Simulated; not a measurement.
**Ba4LiW2N7, one structure, two calculations**

Cell: a structure deposited in the COD whose atoms were relaxed with PBE, the cell held.

Space group P2/c (No. 13); a = 10.4240, b = 6.4440, c = 17.2660 Å, β = 117.36°.

| site | Wyckoff | site symmetry | x | y | z |
| --- | --- | --- | --- | --- | --- |
| Ba1 | 4g | 1 | 0.2579 | 0.2788 | 0.0167 |
| Ba5 | 4g | 1 | 0.3037 | 0.8532 | 0.8793 |
| Ba9 | 4g | 1 | 0.1532 | 0.7715 | 0.0754 |
| Ba13 | 2f | 2 | 0.5000 | 0.9908 | 0.2500 |
| Ba15 | 2e | 2 | 0.0000 | 0.6940 | 0.2500 |
| Li | 4g | 1 | 0.3647 | 0.4634 | 0.2394 |
| W21 | 4g | 1 | 0.9525 | 0.7712 | 0.8460 |
| W25 | 4g | 1 | 0.5192 | 0.6703 | 0.0982 |
| N29 | 4g | 1 | 0.0196 | 0.4715 | 0.4096 |
| N33 | 4g | 1 | 0.0566 | 0.9884 | 0.9180 |
| N37 | 4g | 1 | 0.5741 | 0.9261 | 0.4343 |
| N41 | 4g | 1 | 0.2901 | 0.7210 | 0.3232 |
| N45 | 2e | 2 | 0.0000 | 0.2416 | 0.2500 |
| N47 | 4g | 1 | 0.7549 | 0.1862 | 0.3067 |
| N51 | 4g | 1 | 0.4309 | 0.5278 | 0.1531 |
| N55 | 2b | -1 | 0.5000 | 0.5000 | 0.0000 |

One atom of each set is listed.

First run. Computed with an electronic-structure code: DFT, PBE, plane waves and PAW, scalar-relativistic, 420 eV cutoff, Γ-centred 3×5×2 k-points, Fermi–Dirac smearing 0.02 eV.

```csv
site,V_zz (10²¹ V/m²),η
Ba1,15.95,0.73
Ba5,-10.97,0.49
Ba9,9.87,0.54
Ba13,7.69,0.80
Ba15,-15.89,0.05
W21,-10.68,0.16
W25,-10.27,0.79
N29,-2.92,0.90
N33,2.67,0.76
N37,-2.10,0.73
N41,-3.57,0.53
N45,0.25,0.89
N51,-2.84,0.77
N55,-0.81,0.88
```

Second run. The same atoms and settings, except that the functional is r2SCAN and the cutoff is 500 eV.

**Question.** Given the first result, estimate the second.

**Answer.** 

```json
{"site": "Ba1", "V_zz": "16.49", "η": "0.73", "change of V_zz": "+0.54"}
{"site": "Ba5", "V_zz": "-11.56", "η": "0.50", "change of V_zz": "-0.59"}
{"site": "Ba9", "V_zz": "10.04", "η": "0.56", "change of V_zz": "+0.17"}
{"site": "Ba13", "V_zz": "8.10", "η": "0.79", "change of V_zz": "+0.41"}
{"site": "Ba15", "V_zz": "-16.30", "η": "0.04", "change of V_zz": "-0.41"}
{"site": "W21", "V_zz": "-10.44", "η": "0.06", "change of V_zz": "+0.24"}
{"site": "W25", "V_zz": "-10.72", "η": "0.78", "change of V_zz": "-0.45"}
{"site": "N29", "V_zz": "-2.93", "η": "0.91", "change of V_zz": "-0.01"}
{"site": "N33", "V_zz": "2.70", "η": "0.69", "change of V_zz": "+0.03"}
{"site": "N37", "V_zz": "-2.01", "η": "0.75", "change of V_zz": "+0.09"}
{"site": "N41", "V_zz": "-3.57", "η": "0.55", "change of V_zz": "0.00"}
{"site": "N45", "V_zz": "0.25", "η": "0.88", "change of V_zz": "0.00"}
{"site": "N51", "V_zz": "-2.80", "η": "0.81", "change of V_zz": "+0.04"}
{"site": "N55", "V_zz": "-0.79", "η": "0.86", "change of V_zz": "+0.02"}
```

The largest change of V_zz is on Ba5, from -10.97 to -11.56. The whole tensor moves most on W25, by 1.01 along its most changed direction. In per cent, |V_zz| changes by +2 to +5 on Ba, -2 to +4 on W, -4 to +1 on N (all sites that start above 0.5). The table leaves out 2 of the 16 sites, with |V_zz| up to 2.81; their tensors move by 0.05 at most along any direction. The statements above cover all sites.

Without spin–orbit coupling the gradients at and beside W can be off by some per cent, at some sites by more. With these PAW files V_zz is typically within 2 to 3 % of all-electron values, but misses above 10 % occur on Li.
For the second run: The largest force is 0.5 eV/Å, so the atoms aren't at the calculated equilibrium and relaxing them would move these values.

Cost: of two timed runs behind this (inputs of 56 atoms), the shorter needed 4.8 min of wall time and the longer 9.5 min, on 4 threads of Arm Neoverse V1. Launch command: `dft run input.yaml --threads 4 --pin off --max-ram 8192MiB --backend cpu --events-out ev --progress --plain --runs-dir out`. The hosts were shared, and the program was a development build.
